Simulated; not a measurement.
The cell is COD entry 1509675, as deposited and not checked against the literature; nothing was relaxed.

A run of the program printed the following.

```
Na: projections on atomic orbitals take those of the free atom 1s2 2s2 2p6 3s1, of charge +0.00 (hamiltonian.pseudopotentials.projection_atoms)
Ag: projections on atomic orbitals take those of the free atom 1s2 2s2 2p6 3s2 3p6 3d10 4s2 4p6 4d10 5s1, of charge +0.00 (hamiltonian.pseudopotentials.projection_atoms)
LAPW: plane waves up to 8.229 Å⁻¹, error target 1.0e-3 eV per atom; small_component_spin mean_spin; Na in spheres of 1.401 Å, 9 of its electrons in bands, Dirac shells []; Ag in spheres of 1.401 Å, 19 of its electrons in bands, Dirac shells []
Engine: dft
Pseudopotentials: kind: all_electron
Pseudopotential: Na, LAPW, valence charge 9, Koelling and Harmon's equation, gaussian nucleus
Pseudopotential: Ag, LAPW, valence charge 19, Koelling and Harmon's equation, gaussian nucleus
Functional definition: PBE
  parameter kappa = 0.804
  parameter beta = 0.06672455060314922
  exchange = pbe_x(kappa = kappa, mu = beta*pi^2/3)
  correlation = pbe_c(beta = beta)
Crystal: 6 atoms, lattice volume = 124.339 Å³
Basis set: ecut = 258.00442075580474 eV, 1211 PW (Γ), exchange–correlation at level 2
Bands: 57, of which v1, the nominal top of the filled ones, is band 47 counted from 1 (46 counted from 0)
Symmetry: 48 space group operations
Space group: Fd-3m (ITA 227), of the structure as read, at distance tolerance 5.0e-5 Å
k-points: 16 of 216
Non-local potential: Na, projectors of the file, none
Non-local potential: Ag, projectors of the file, none
Initial density: superposition of atomic densities (chi_scale 0.1, normalization cell, long waves kept (reshape's long-wave potential 0.00 eV rms))
Initial wavefunctions: plane waves of lowest kinetic energy (no species holds an atomic orbital)
Functional: x = pbe(κ = 0.804, μ = 0.2195149727645171), c = pbe(β = 0.06672455060314922)
iter 1 solved again at ethr=3.11e-4 eV; its pass at ethr=1.00e-1 eV (dr2=2.93e-1 eV) is discarded
SCF iter   1: F=—  HF=-587466.974829 eV  |F-HF|=—  |Δ(HF+E_count)|=         —  Δρ=1.78e-2  dr2=2.94e-1  ethr=3.11e-4  ⟨swp⟩=2.7  Hψ=5904  notcnv=0
preconditioner: auto → Kerker (q_TF=auto, 2.604 Å⁻¹)  [metal: Δε(μ)=0.041 eV  Ē_g=12.847 eV  σ=0.080 eV  W_gap=0.13  n_scr=26 (ndim 8)  ℏωp=25.4 eV  f_vac=0.000  D(μ)=1.51/eV (n_scr^D=8)]
SCF iter   2: F=—  HF=-587466.303010 eV  |F-HF|=—  |Δ(HF+E_count)|=   6.72e-1  Δρ=6.26e-3  dr2=1.98e-1  ethr=3.11e-4  ⟨swp⟩=3.0  Hψ=3107  notcnv=0
SCF iter   3: F=—  HF=-587465.987812 eV  |F-HF|=—  |Δ(HF+E_count)|=   3.15e-1  Δρ=5.79e-3  dr2=8.19e-2  ethr=2.11e-4  ⟨swp⟩=2.1  Hψ=2694  notcnv=0
SCF iter   4: F=—  HF=-587465.977624 eV  |F-HF|=—  |Δ(HF+E_count)|=         —  Δρ=2.69e-3  dr2=2.87e-2  ethr=8.71e-5  ⟨swp⟩=2.0  Hψ=2570  notcnv=0
the basis was enlarged: its passes take 214.7 KiB over the memory plan, 2 of 2 planned eigensolver slots
iter 5 solved again at ethr=2.49e-6 eV; its pass at ethr=3.06e-5 eV (dr2=2.34e-3 eV) is discarded
SCF iter   5: F=—  HF=-587465.971240 eV  |F-HF|=—  |Δ(HF+E_count)|=   6.38e-3  Δρ=7.33e-4  dr2=2.34e-3  ethr=2.49e-6  ⟨swp⟩=2.0  Hψ=4440  notcnv=0
SCF iter   6: F=—  HF=-587465.970445 eV  |F-HF|=—  |Δ(HF+E_count)|=   7.95e-4  Δρ=3.45e-4  dr2=3.46e-4  ethr=2.48e-6  ⟨swp⟩=2.1  Hψ=2570  notcnv=0
SCF iter   7: F=—  HF=-587465.970328 eV  |F-HF|=—  |Δ(HF+E_count)|=   1.17e-4  Δρ=2.06e-4  dr2=1.12e-4  ethr=3.68e-7  ⟨swp⟩=2.0  Hψ=2569  notcnv=0
SCF iter   8: F=—  HF=-587465.970307 eV  |F-HF|=—  |Δ(HF+E_count)|=   2.13e-5  Δρ=5.05e-5  dr2=6.72e-6  ethr=1.19e-7  ⟨swp⟩=2.0  Hψ=2569  notcnv=0
SCF iter   9: F=—  HF=-587465.970305 eV  |F-HF|=—  |Δ(HF+E_count)|=   1.70e-6  Δρ=1.58e-5  dr2=3.20e-7  ethr=7.15e-9  ⟨swp⟩=2.2  Hψ=2573  notcnv=0
SCF iter  10: F=-587465.970305 eV  HF=-587465.970305 eV  |F-HF|=3.14e-9  |Δ(HF+E_count)|=   1.19e-7  Δρ=3.12e-6  dr2=1.53e-8  ethr=3.41e-10  ⟨swp⟩=3.0  Hψ=2615  notcnv=0
SCF 1 converged in 10 iterations: F = -587465.970305 eV  dr2 = 1.53e-8
NSCF: frozen V_eff on 57 k-points
SCF converged after 10 iterations
Free energy (F): -587465.970305 eV
Harris-Foulkes:  -587465.970305 eV  (|F-HF|=3.14e-9)
Internal energy: -587465.939192 eV  (E = F + TS)
E sigma→0 (E₀):  -587465.954748 eV
Entropy (-TS):   -0.031114 eV (-5.186 meV/atom)
Fermi energy:    11.375240 eV
--- Per-component energies (eV) ---
  E_band       = -1692.396904
  E_kinetic    = 613842.280608
  E_xc         = -17048.476066
  E_electrostatic = -1184259.743734  (all electrons and nuclei)
  E_smearing   = -0.031114  (= −TS)
  E_closure    = 0.000000  (closes the sum)
  E_atoms      = -587451.878924  (free atoms, spherical and without spin; not in F)
  Σ components = -587465.970305   (vs F -587465.970305, Δ=0.00e0)
  Basis errors (estimates in eV, not in F): energy 2.2e-4 per atom: plane waves 2.0e-4 (1.1e-4 summed), levels above the bands 1.7e-39, relativity 3.1e-8, radial functions 2.5e-5, core shells 1.1e-6; eigenvalues (radial functions only) 7.0e-5; not estimated: angular momenta, meshes, grids; target (lapw.basis_error) 1.0e-3; muffin-tin radii Na 1.401 Å, Ag 1.401 Å
--- Forces (eV/Å), atoms counted from 1 ---
  atom   1  Na     0.00000000     0.00000000    -0.00000000
  atom   2  Na     0.00000000     0.00000000    -0.00000000
  atom   3  Ag     0.00000000    -0.00000000    -0.00000000
  atom   4  Ag     0.00000000    -0.00000000     0.00000000
  atom   5  Ag     0.00000000    -0.00000000     0.00000000
  atom   6  Ag     0.00000000     0.00000000    -0.00000000
  max |Σ_I F_I| component: 1.39e-17 eV/Å
--- Stress (GPa, compression-positive) ---
        1.831192      -0.000000      -0.000000
       -0.000000       1.831192       0.000000
       -0.000000       0.000000       1.831192
  P = ⅓ Tr σ = 1.8312 GPa (18.312 kbar)
--- Band table (eV; the first three rows and the last of 16) ---
  k-point 0: bands = ["-80.6703", "-80.6522", "-80.6522", "-80.6522", "-44.2607", "-44.1754", "-44.1754", "-44.1754", "-44.1508", "-44.1508", "-44.0851", "-44.0851", "-44.0851", "-44.0586", "-44.0586", "-44.0586", "-40.8787", "-40.8745", "-12.8154", "-12.8154", "-12.8154", "-12.7914", "-12.7914", "-12.7914", "4.3351", "5.5787", "5.5787", "5.5787", "5.7336", "5.9797", "5.9797", "6.2966", "6.2966", "6.2966", "7.5537", "7.5537", "7.5537", "7.6684", "7.6684", "7.7559", "7.7559", "7.7559", "8.6584", "8.6584", "8.6584", "11.9757", "12.6367", "12.6367", "12.6367", "14.7526", "14.7526", "15.1251", "15.1251", "15.1251", "16.5777", "18.1892", "18.1892"]
  k-point 1: bands = ["-80.6694", "-80.6531", "-80.6522", "-80.6522", "-44.2526", "-44.1727", "-44.1719", "-44.1719", "-44.1487", "-44.1487", "-44.0892", "-44.0892", "-44.0850", "-44.0695", "-44.0601", "-44.0601", "-40.8785", "-40.8747", "-12.8161", "-12.8161", "-12.8152", "-12.7919", "-12.7908", "-12.7908", "4.4873", "5.6135", "5.6681", "5.6681", "5.8926", "6.0363", "6.0363", "6.3053", "6.3714", "6.3714", "7.4750", "7.4750", "7.5490", "7.5612", "7.6258", "7.6258", "7.7443", "7.7443", "8.3987", "8.3987", "8.6584", "10.9556", "12.2460", "12.7369", "12.7369", "14.3644", "14.3644", "15.5167", "15.5167", "16.1506", "17.3828", "17.6132", "18.9742"]
  k-point 2: bands = ["-80.6672", "-80.6553", "-80.6522", "-80.6522", "-44.2354", "-44.1662", "-44.1662", "-44.1615", "-44.1393", "-44.1393", "-44.1021", "-44.1021", "-44.0985", "-44.0850", "-44.0624", "-44.0624", "-40.8779", "-40.8752", "-12.8172", "-12.8172", "-12.8151", "-12.7923", "-12.7896", "-12.7896", "4.8183", "5.7478", "5.8219", "5.8219", "6.1631", "6.2571", "6.2571", "6.5761", "6.6070", "6.6070", "7.0987", "7.1935", "7.1935", "7.5332", "7.5332", "7.5398", "7.7235", "7.7235", "7.8773", "7.8773", "8.6583", "9.1248", "12.1318", "12.9369", "12.9369", "13.7714", "13.7714", "16.3069", "16.5537", "16.5537", "17.9628", "20.0871", "20.4972"]
  k-point 15: bands = ["-80.6612", "-80.6612", "-80.6522", "-80.6522", "-44.1883", "-44.1883", "-44.1472", "-44.1472", "-44.1260", "-44.1260", "-44.1237", "-44.1237", "-44.1019", "-44.1019", "-44.0734", "-44.0734", "-40.8766", "-40.8766", "-12.8207", "-12.8207", "-12.8036", "-12.8036", "-12.7865", "-12.7865", "5.7259", "5.7259", "6.0868", "6.0868", "6.3801", "6.3801", "6.5678", "6.5678", "6.7975", "6.7975", "7.0068", "7.0068", "7.1399", "7.1399", "7.3378", "7.3378", "7.5992", "7.5992", "7.7505", "7.7505", "8.3705", "8.3705", "10.4255", "10.4255", "13.6664", "13.6664", "16.2702", "16.2702", "19.2199", "19.2199", "19.4737", "19.4737", "20.3633"]
--- Löwdin populations: 6 sites ---
  site symbol       q [e]
     0     Na     10.7586
     1     Na     10.7586
     2     Ag     47.0135
     3     Ag     47.0135
     4     Ag     47.0135
     5     Ag     47.0135
  spilling = 0.002041 (of n_electrons = 210.000000)
```

The cell and starting positions:

```
CELL_PARAMETERS angstrom
0.00000 3.96150 3.96150
3.96150 0.00000 3.96150
3.96150 3.96150 0.00000
ATOMIC_POSITIONS crystal
Na 0.50000 0.50000 0.50000
Na 0.75000 0.75000 0.75000
Ag 0.12500 0.12500 0.12500
Ag 0.62500 0.12500 0.12500
Ag 0.12500 0.12500 0.62500
Ag 0.12500 0.62500 0.12500
```

Parts of the input that the log doesn't repeat:

```yaml
  band_path:
    path:
      - [0.0, 0.0, 0.0]
      - [0.5, 0.0, 0.5]
      - [0.625, 0.25, 0.625]
      - [0.375, 0.375, 0.75]
      - [0.0, 0.0, 0.0]
      - [0.5, 0.5, 0.5]
      - [0.5, 0.25, 0.75]
      - [0.5, 0.0, 0.5]
    npoints: 8
output:
  forces: true
  stress: true
  eigenvalues: true
  fatbands: true
  populations: true
  dos: { projected: true, de: 0.2, e_range: [-14, 8] }
```

Problem. Write the input that produced this log.

Solution. 
```yaml
crystal:
  lattice:
    - [0.0, 3.9615, 3.9615]
    - [3.9615, 0.0, 3.9615]
    - [3.9615, 3.9615, 0.0]
  atoms:
    - { symbol: Na, position: [0.5, 0.5, 0.5] }
    - { symbol: Na, position: [0.75, 0.75, 0.75] }
    - { symbol: Ag, position: [0.125, 0.125, 0.125] }
    - { symbol: Ag, position: [0.625, 0.125, 0.125] }
    - { symbol: Ag, position: [0.125, 0.125, 0.625] }
    - { symbol: Ag, position: [0.125, 0.625, 0.125] }
kpoints:
  mp_grid: { grid: [6, 6, 6] }
  band_path:
    path:
      - [0.0, 0.0, 0.0]
      - [0.5, 0.0, 0.5]
      - [0.625, 0.25, 0.625]
      - [0.375, 0.375, 0.75]
      - [0.0, 0.0, 0.0]
      - [0.5, 0.5, 0.5]
      - [0.5, 0.25, 0.75]
      - [0.5, 0.0, 0.5]
    npoints: 8
scf:
  occupations: { method: fermi_dirac, width: 0.08 }
hamiltonian:
  xc: pbe
  pseudopotentials: { kind: all_electron, lapw: { basis_error: 0.001 } }
output:
  forces: true
  stress: true
  eigenvalues: true
  fatbands: true
  populations: true
  dos: { projected: true, de: 0.2, e_range: [-14, 8] }
```
This is the input that was run; digits and keys that the log doesn't show could differ in an equivalent one.

Run time: the run behind this (6 atoms in its input) took 40 s on 2 threads (processor not recorded). The program was a development build.
